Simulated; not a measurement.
# ScCuO2 (database structure): how the settings move a single-point run, part 2 of 2

Question: which choices in the input matter for ScCuO2 (database structure)?

Reference level DFT r2SCAN+U, plane waves, PAW, scalar-relativistic, collinear spin.

## Step 5: Variant: dr2_threshold 1.0e-08, hubbard.sites [{species: Cu, l: d, u_eff: 4.0}], hubbard.double_counting fll, projectors left out

Contents of input.yaml:

```yaml
crystal:
  lattice:
    - [3.2417729, 0.0, 0.0]
    - [-1.62088645, 2.80745355, 0.0]
    - [0.0, 0.0, 11.49698529]
  atoms:
    - { symbol: Cu, position: [0.3333, 0.6667, 0.25] }
    - { symbol: Cu, position: [0.6666, 0.3333, 0.75] }
    - { symbol: Sc, position: [0.0, 0.0, 0.0] }
    - { symbol: Sc, position: [0.0, 0.0, 0.5] }
    - { symbol: O, position: [0.3333, 0.6667, 0.08945] }
    - { symbol: O, position: [0.6666, 0.3333, 0.58945] }
    - { symbol: O, position: [0.3333, 0.6667, 0.41055] }
    - { symbol: O, position: [0.6667, 0.3334, 0.91055] }
kpoints:
  mp_grid: { grid: [6, 6, 2], shift: [0, 0, 0] }
magnetization:
  spin_polarized: true
scf:
  occupations: { method: gaussian, width: 0.0177 }
  convergence: { dr2_threshold: 1.0e-08 }
hamiltonian:
  pseudopotentials: { kind: paw }
  xc: r2scan
  hubbard: { sites: [{ species: Cu, l: d, u_eff: 4.0 }], double_counting: fll }
basis:
  ecutwfc: 500
output:
  forces: true
  stress: true
  eigenvalues: true
  write_density: true
  write_potential: true
  elf: true
  volumetric_format: npy
```

Command:

```
> dft run input.yaml --threads 1 --pin off --max-ram 2560MiB --backend cpu --events-out ev --progress --plain --runs-dir out
```

What it wrote:

```text
Warning: output.stress: scf.convergence.dr2_threshold = 1e-8 eV is looser than the 8e-10 eV advised for a printed stress (1e-10 eV for each atom of the cell: 8). What an SCF threshold leaves in a stress goes as its square root, and in the free energy as the threshold itself, and one threshold admits the most on a small cell: of the crystals measured, under no hybrid functional and no lock of the moments, on runs that ended without the residual-converged pass, on stresses that held no estimate of that error, the worst erred by over 100 MPa in a component at 1e-7 eV an atom and by under 5 at 1e-10. Set scf.convergence.dr2_threshold to 8e-10 eV or tighter. The threshold is an SCF's pass mark: one that does not reach it within its budget of iterations ends unconverged, or closes short of it on a stop that the run arms, and scf.convergence.dr2_threshold's page says what that costs each kind of run
Warning: RAYON_NUM_THREADS=1 ignored (pool sized by the plan → 1); use --threads N
Cu: projections on atomic orbitals take those of the free atom [Ne] 3s2 3p6 3d10 4s1, of charge +0.00 (hamiltonian.pseudopotentials.projection_atoms); the dataset's partial waves leave at most 2.0e-6 of an orbital's norm unspanned inside its sphere
Sc: projections on atomic orbitals take those of the free atom [Ne] 3s2 3p6 3d1 4s2, of charge +0.00 (hamiltonian.pseudopotentials.projection_atoms); the dataset's partial waves leave at most 3.7e-7 of an orbital's norm unspanned inside its sphere
O: projections on atomic orbitals take those of the free atom [He] 2s2 2p4, of charge +0.00 (hamiltonian.pseudopotentials.projection_atoms); the dataset's partial waves leave at most 1.9e-8 of an orbital's norm unspanned inside its sphere
band count auto-derived: 52 (N_el = 84.0; filled up to band 42; 51 by the electrons, moments and atoms)
Engine: dft, x86_64-unknown-linux-gnu
Pseudopotentials: kind: paw
Pseudopotential: Cu, paw, valence charge 19, recommended cutoff 500 eV (meta_gga), Cu.paw
Pseudopotential: Sc, paw, valence charge 11, recommended cutoff 500 eV (meta_gga), Sc.paw
Pseudopotential: O, paw, valence charge 6, recommended cutoff 500 eV (meta_gga), O.paw
Functional definition: r2SCAN
  parameter k0 = 0.174
  parameter k1 = 0.065
  parameter a1 = 4.9479
  exchange = r2scan_x(k0 = k0, k1 = k1, a1 = a1)
  correlation = r2scan_c
Crystal: 8 atoms, lattice volume = 104.636 Å³
Basis set: ecut = 500 eV, 2603 PW (Γ), exchange–correlation on 96×96×360 points (64 copies of the dense FFT grid, shifted against one another)
Bands: 52, of which v1, the nominal top of the filled ones, is band 42 counted from 1 (41 counted from 0)
Symmetry: 1 space group operations
Space group: P1 (ITA 1), of the structure as read, at distance tolerance 4.7e-5 Å
k-points: 40 of 72 (time reversal used)
Non-local potential: Cu, projectors of the file, l = 0: 3, l = 1: 2, l = 2: 3, l = 3: 1
Non-local potential: Sc, projectors of the file, l = 0: 3, l = 1: 2, l = 2: 3, l = 3: 1
Non-local potential: O, projectors of the file, l = 0: 2, l = 1: 2, l = 2: 1
PAW form: soft (Blöchl's): semilocal exchange-correlation on the pseudo side does not see the compensation charge
PAW frozen core: Cu, regenerated for the run's functional (the file was generated under x = pbe(κ = 0.804, μ = 0.2195149727645171), c = pbe(β = 0.06672455060314922))
PAW frozen core: Sc, regenerated for the run's functional (the file was generated under x = pbe(κ = 0.804, μ = 0.2195149727645171), c = pbe(β = 0.06672455060314922))
PAW frozen core: O, regenerated for the run's functional (the file was generated under x = pbe(κ = 0.804, μ = 0.2195149727645171), c = pbe(β = 0.06672455060314922))
PAW one-centre angular grid: Cu, 590 points (default); XC on 160 Gauss nodes
PAW one-centre angular grid: Sc, 590 points (default); XC on 160 Gauss nodes
PAW one-centre angular grid: O, 302 points (default); XC on 160 Gauss nodes
Initial density: superposition of atomic densities (chi_scale 0.1, normalization cell, long waves kept (reshape's long-wave potential 0.15 eV rms))
Initial wavefunctions: pseudopotential atomic-orbital guess
Functional: x = r2scan, c = r2scan; τ floored in thin density (d = 2e-4 eV/Å³)
SCF iter   1: F=—  HF=-19826.947501 eV  |F-HF|=—  |Δ(HF+E_count)|=         —  Δρ=3.49e-2 (↑3.49e-2 ↓3.49e-2)  dr2=3.56e0  dr2_τ=7.31e-2  dr2_m=0.00e0  M=0.000 μB ∫|m|=0.000 μB  β_m=0.30  ethr=3.10e-3  ⟨swp⟩=5.3  Hψ=6227  notcnv=0
preconditioner: auto → Resta (q_TF=auto, 2.630 Å⁻¹)  ε∞=4.9  [insulator: Δε(μ)=3.729 eV  Ē_g=14.722 eV  σ=0.018 eV  W_gap=1.00  n_scr=38 (ndim 8)  ℏωp=29.0 eV  f_vac=0.000  D(μ)=0.00/eV (n_scr^D=0)  ε∞_Penn≈4.9]
spin=Collinear: Resta preconditioning applied to the charge; magnetization (m = ρ↑ − ρ↓) channel mixes plain (no charge-response kernel on spin).
SCF iter   2: F=—  HF=-19826.737392 eV  |F-HF|=—  |Δ(HF+E_count)|=   2.10e-1  Δρ=1.73e-2 (↑1.73e-2 ↓1.73e-2)  dr2=8.23e-1  dr2_τ=1.70e-2  dr2_m=0.00e0  M=0.000 μB ∫|m|=0.000 μB  β_m=0.30  ethr=3.10e-3  ⟨swp⟩=2.0  Hψ=3336  notcnv=0  defer=80
Mixer restart at iter 2: flushing history
SCF iter   3: F=—  HF=-19826.992239 eV  |F-HF|=—  |Δ(HF+E_count)|=         —  Δρ=1.27e-2 (↑1.27e-2 ↓1.27e-2)  dr2=4.51e-1  dr2_τ=6.31e-3  dr2_m=0.00e0  M=0.000 μB ∫|m|=0.000 μB  β_m=0.30  ethr=9.79e-4  ⟨swp⟩=2.0  Hψ=2368  notcnv=0  defer=87
SCF iter   4: F=—  HF=-19827.089815 eV  |F-HF|=—  |Δ(HF+E_count)|=   9.76e-2  Δρ=9.94e-3 (↑9.94e-3 ↓9.94e-3)  dr2=2.59e-1  dr2_τ=4.02e-3  dr2_m=0.00e0  M=0.000 μB ∫|m|=0.000 μB  β_m=0.65  ethr=5.37e-4  ⟨swp⟩=1.9  Hψ=2213  notcnv=0  defer=87
SCF iter   5: F=—  HF=-19827.253746 eV  |F-HF|=—  |Δ(HF+E_count)|=   1.64e-1  Δρ=1.37e-3 (↑1.37e-3 ↓1.37e-3)  dr2=6.64e-3  dr2_τ=1.83e-4  dr2_m=0.00e0  M=0.000 μB ∫|m|=0.000 μB  β_m=0.71  ethr=3.08e-4  ⟨swp⟩=2.0  Hψ=3289  notcnv=0  defer=87
SCF iter   6: F=—  HF=-19827.259166 eV  |F-HF|=—  |Δ(HF+E_count)|=   5.42e-3  Δρ=3.87e-3 (↑3.87e-3 ↓3.87e-3)  dr2=3.61e-2  dr2_τ=7.17e-5  dr2_m=0.00e0  M=0.000 μB ∫|m|=0.000 μB  β_m=0.71  ethr=7.90e-6  ⟨swp⟩=2.3  Hψ=4179  notcnv=0  defer=87
SCF iter   7: F=—  HF=-19827.250917 eV  |F-HF|=—  |Δ(HF+E_count)|=   8.25e-3  Δρ=7.28e-4 (↑7.28e-4 ↓7.28e-4)  dr2=1.43e-3  dr2_τ=2.91e-5  dr2_m=0.00e0  M=0.000 μB ∫|m|=0.000 μB  β_m=0.67  ethr=7.90e-6  ⟨swp⟩=2.1  Hψ=4219  notcnv=0  defer=81
SCF iter   8: F=—  HF=-19827.250990 eV  |F-HF|=—  |Δ(HF+E_count)|=   7.32e-5  Δρ=2.97e-4 (↑2.97e-4 ↓2.97e-4)  dr2=3.01e-4  dr2_τ=1.99e-6  dr2_m=0.00e0  M=0.000 μB ∫|m|=0.000 μB  β_m=0.83  ethr=1.71e-6  ⟨swp⟩=2.0  Hψ=2983  notcnv=0  defer=81
SCF iter   9: F=—  HF=-19827.251100 eV  |F-HF|=—  |Δ(HF+E_count)|=   1.10e-4  Δρ=8.79e-5 (↑8.79e-5 ↓8.79e-5)  dr2=3.25e-5  dr2_τ=5.80e-7  dr2_m=0.00e0  M=0.000 μB ∫|m|=0.000 μB  β_m=0.85  ethr=3.59e-7  ⟨swp⟩=2.0  Hψ=2818  notcnv=0  defer=81
SCF iter  10: F=—  HF=-19827.251097 eV  |F-HF|=—  |Δ(HF+E_count)|=   3.42e-6  Δρ=3.12e-5 (↑3.12e-5 ↓3.12e-5)  dr2=2.56e-6  dr2_τ=1.36e-8  dr2_m=0.00e0  M=0.000 μB ∫|m|=0.000 μB  β_m=0.92  ethr=3.87e-8  ⟨swp⟩=2.0  Hψ=2879  notcnv=0  defer=81
SCF iter  11: F=—  HF=-19827.251098 eV  |F-HF|=—  |Δ(HF+E_count)|=   5.76e-7  Δρ=8.02e-6 (↑8.02e-6 ↓8.02e-6)  dr2=1.99e-7  dr2_τ=2.77e-9  dr2_m=0.00e0  M=0.000 μB ∫|m|=0.000 μB  β_m=0.96  ethr=3.04e-9  ⟨swp⟩=2.5  Hψ=2812  notcnv=0  defer=81
SCF iter  12: F=—  HF=-19827.251098 eV  |F-HF|=—  |Δ(HF+E_count)|=   2.11e-8  Δρ=2.03e-6 (↑2.03e-6 ↓2.03e-6)  dr2=1.33e-8  dr2_τ=2.07e-10  dr2_m=0.00e0  M=0.000 μB ∫|m|=0.000 μB  β_m=0.95  ethr=2.37e-10  ⟨swp⟩=2.0  Hψ=2877  notcnv=0  defer=81
SCF iter  13: F=—  HF=-19827.251098 eV  |F-HF|=—  |Δ(HF+E_count)|=   7.29e-9  Δρ=3.25e-6 (↑3.25e-6 ↓3.25e-6)  dr2=2.60e-8  dr2_τ=1.41e-10  dr2_m=0.00e0  M=0.000 μB ∫|m|=0.000 μB  β_m=0.95  ethr=1.19e-11  ⟨swp⟩=12.2  Hψ=11642  notcnv=0
SCF iter  14: F=-19827.251098 eV  HF=-19827.251098 eV  |F-HF|=2.42e-9  |Δ(HF+E_count)|=   6.78e-9  Δρ=9.10e-7 (↑9.10e-7 ↓9.10e-7)  dr2=2.28e-9  dr2_τ=3.16e-11  dr2_m=0.00e0  M=0.000 μB ∫|m|=0.000 μB  ethr=1.19e-11  ⟨swp⟩=4.6  Hψ=10265  notcnv=0
SCF 1 converged in 14 iterations: F = -19827.251098 eV  dr2 = 2.28e-9
SCF converged after 14 iterations
Magnetization: 0.0000 μB (42.0000 up, 42.0000 down)
Absolute magnetization: 0.0000 μB (∫|ρ↑−ρ↓|)
Spin contamination: 0.0000 ħ² per cell (⟨S²⟩ above its minimum at these occupations)
Per-site moments (μB) at R_I (Å): [(0.0, 0.7614094076776687), (0.0, 0.7614094076776687), (0.0, 0.8808528859481461), (0.0, 0.880853633244942), (0.0, 0.7614094076776687), (0.0, 0.7614094076776687), (0.0, 0.7614094076776688), (0.0, 0.761409419420258)]
Free energy (F): -19827.251098 eV
Harris-Foulkes:  -19827.251098 eV  (|F-HF|=2.42e-9)
Internal energy: -19827.251098 eV  (E = F + TS)
E sigma→0 (E₀):  -19827.251098 eV
Fermi energy:    9.916671 eV
--- Per-component energies (eV) ---
  E_band       = -1396.987919
  E_kinetic    = 1830.373594
  E_local      = -13361.169550  (includes V_loc(G=0)·N_el)
  E_nonlocal   = 1155.316417
  E_hartree    = 5653.333012
  E_xc         = -661.990527
  E_vxc        = -955.299700  (∫ρ·V_xc dr)
  E_hubbard    = 0.946588  (on-site DFT+U / exact-exchange correction)
  E_vhub       = -37.046658  (the Hubbard potential's part of the band-sum identity)
  E_paw        = -5938.356564  (= ΣΔE_a)
  E_vpaw       = -1399.268191  (= ΣTr[D̂ρ^β])
  E_aug_tail   = 0.004251  (compensation charges beyond the density's cutoff)
  E_vtau       = 63.434347  (kinetic-family band-sum trace: ∫τ·v_τ [+ j·A + Jᵃ·Aᵃ] dr)
  E_ewald      = -8504.501354
  E_core_change = -1.206963  (= ΣΔE_core)
  E_smearing   = -0.000000  (= −TS)
  E_closure    = 0.000000  (closes the sum)
  Σ components = -19827.251098   (vs F -19827.251098, Δ=0.00e0)
--- Forces (eV/Å), atoms counted from 1 ---
  atom   1  Cu     0.00002845    -0.00002275    -0.00000773
  atom   2  Cu     0.00017813     0.00036970     0.00000790
  atom   3  Sc    -0.00051032     0.00087261    -0.00000644
  atom   4  Sc    -0.00101244     0.00000292     0.00000662
  atom   5  O      0.00087771    -0.00009288    -0.26277402
  atom   6  O      0.00043805     0.00062139    -0.26276821
  atom   7  O      0.00049632    -0.00075347     0.26277836
  atom   8  O     -0.00049645    -0.00099722     0.26276367
  max |Σ_I F_I| component: 5.45e-7 eV/Å
--- Stress (GPa, compression-positive) ---
       -3.688607      -0.000489       0.001993
       -0.000489      -3.688884       0.003453
        0.001993       0.003453      -2.715398
  P = ⅓ Tr σ = -3.3643 GPa (-33.643 kbar)
--- Band table (eV; the first three rows and the last of 80) ---
  k-point 0 ↑: bands = ["-105.4332", "-105.4331", "-61.3634", "-61.3633", "-61.2594", "-61.2594", "-61.2593", "-61.2593", "-41.9867", "-41.9860", "-19.7824", "-19.7795", "-19.4214", "-19.4214", "-19.4214", "-19.4214", "-10.7895", "-10.6070", "-9.7818", "-9.5544", "2.2810", "3.5698", "3.9446", "4.1747", "4.1748", "4.6193", "4.6194", "5.2534", "5.2535", "5.6568", "5.7052", "5.7111", "6.0601", "6.0601", "6.0617", "6.0617", "6.6483", "6.6484", "6.7530", "6.7530", "7.8235", "7.8235", "11.5312", "12.5546", "12.5547", "12.5659", "12.5660", "13.0014", "13.0514", "13.3833", "15.2258", "15.4512"]
  k-point 1 ↑: bands = ["-105.4332", "-105.4331", "-61.3634", "-61.3633", "-61.2594", "-61.2594", "-61.2593", "-61.2593", "-41.9863", "-41.9863", "-19.7810", "-19.7810", "-19.4214", "-19.4214", "-19.4214", "-19.4214", "-10.7079", "-10.7079", "-9.6588", "-9.6588", "2.6827", "2.6827", "4.3352", "4.3352", "4.3353", "4.3354", "5.0483", "5.0483", "5.6823", "5.6824", "5.8056", "5.8056", "5.8057", "5.8057", "6.0611", "6.0611", "6.0611", "6.0612", "7.4939", "7.4940", "7.4940", "7.4941", "12.1899", "12.1899", "12.5606", "12.5606", "12.5609", "12.5609", "13.2124", "13.2124", "15.5332", "15.5332"]
  k-point 2 ↑: bands = ["-105.4331", "-105.4330", "-61.3633", "-61.3633", "-61.2603", "-61.2602", "-61.2596", "-61.2596", "-41.9729", "-41.9725", "-19.7429", "-19.7408", "-19.5729", "-19.5722", "-19.4455", "-19.4455", "-10.5571", "-10.3704", "-9.8775", "-9.6596", "2.5300", "3.4314", "3.8031", "3.8852", "4.2688", "4.7697", "4.8028", "5.0406", "5.1443", "5.4415", "5.8341", "5.9428", "5.9541", "6.1312", "6.1668", "6.3874", "6.4376", "6.5162", "6.8140", "6.9874", "7.4780", "7.6714", "11.9033", "12.1420", "12.4810", "12.8890", "12.8981", "12.9121", "13.1652", "13.3567", "14.9215", "15.4048"]
  k-point 39 ↓: bands = ["-105.4332", "-105.4331", "-61.3631", "-61.3630", "-61.2630", "-61.2629", "-61.2604", "-61.2603", "-41.9315", "-41.9315", "-20.0018", "-20.0018", "-19.6099", "-19.6099", "-19.5171", "-19.5171", "-10.2208", "-10.2207", "-9.6209", "-9.6209", "2.9524", "2.9524", "3.8137", "3.8138", "4.2821", "4.2821", "4.5868", "4.5869", "5.4190", "5.4192", "5.5641", "5.5644", "5.6779", "5.6779", "6.4940", "6.4941", "7.0737", "7.0737", "7.2447", "7.2449", "8.2073", "8.2074", "11.7843", "11.7844", "12.8880", "12.8880", "13.6645", "13.6645", "13.6708", "13.6709", "14.7042", "14.7044"]
Occupation matrices written to <dir>
```

Run time: 54 s. Hardware: 1 thread of Intel Xeon Platinum 8488C (Sapphire Rapids), shared host; peak memory 0.99 GiB.

Changing the convergence setting and Hubbard U moves the energy by -35.0 meV/atom, and the pressure goes from -3.0 to -3.4 GPa, the gap on the mesh goes from 3.43 to 3.23 eV and the largest force goes from 0.38 to 0.26 eV/Å. The U term adds an energy of its own, so the shift says nothing about which run is better.

## Step 6: All runs together

The summary covers parts 1 to 2.

| run | ending | energy change | pressure (GPa) | gap (eV) | force (eV/Å) | cycles | time |
| --- | --- | --- | --- | --- | --- | --- | --- |
| reference | converged | 0 | -3.0 | 3.43 | 0.38 | 12 | 60 s |
| 1: mixing.algorithm anderson, mixing.beta 0.5 | converged | 0.0 meV/atom | -3.0 | 3.43 | 0.38 | 13 | 45 s |
| 2: xc_grid 3 | converged | 0.0 meV/atom | -3.0 | 3.43 | 0.38 | 12 | 38 s |
| 3: dr2_threshold 1.0e-08, hubbard.sites [{species: Cu, l: d, u_eff: 4.0}], hubbard.double_counting fll, projectors left out | converged | -35.0 meV/atom (U changed: no physical gain or loss) | -3.4 | 3.23 | 0.26 | 14 | 54 s |

Times don't compare one to one where runs were asked for different outputs or read a saved state (see the inputs); cycles may leave out searches for a lower state.

Residual by cycle in the longest SCF loop of each run; runs are numbered as in the table. The quantity is the density residual dr2, in eV.

| cycle | reference | run 1 | run 2 | run 3 |
| --- | --- | --- | --- | --- |
| 1 | 3.77 | 3.77 | 3.77 | 3.56 |
| 2 | 0.859 | 0.976 | 0.859 | 0.823 |
| 3 | 0.434 | 0.355 | 0.434 | 0.451 |
| 5 | 0.00594 | 0.054 | 0.00594 | 0.00664 |
| 6 | 0.0248 | 0.0202 | 0.0248 | 0.0361 |
| 7 | 0.00185 | 0.00102 | 0.00185 | 0.00143 |
| 8 | 2.4e-4 | 0.00172 | 2.4e-4 | 3.0e-4 |
| 9 | 4.9e-5 | 7.9e-5 | 4.9e-5 | 3.2e-5 |
| 10 | 1.9e-6 | 2.1e-5 | 1.9e-6 | 2.6e-6 |
| 12 | 1.2e-8 | 1.3e-6 | 1.2e-8 | 1.3e-8 |
| 13 | - | 9.2e-9 | - | 2.6e-8 |
| 14 | - | - | - | 2.3e-9 |

What this shows: Of the converged runs whose energies compare with the reference's, none moves it noticeably. A changed U is a change of model: its shifts are not errors of convergence.
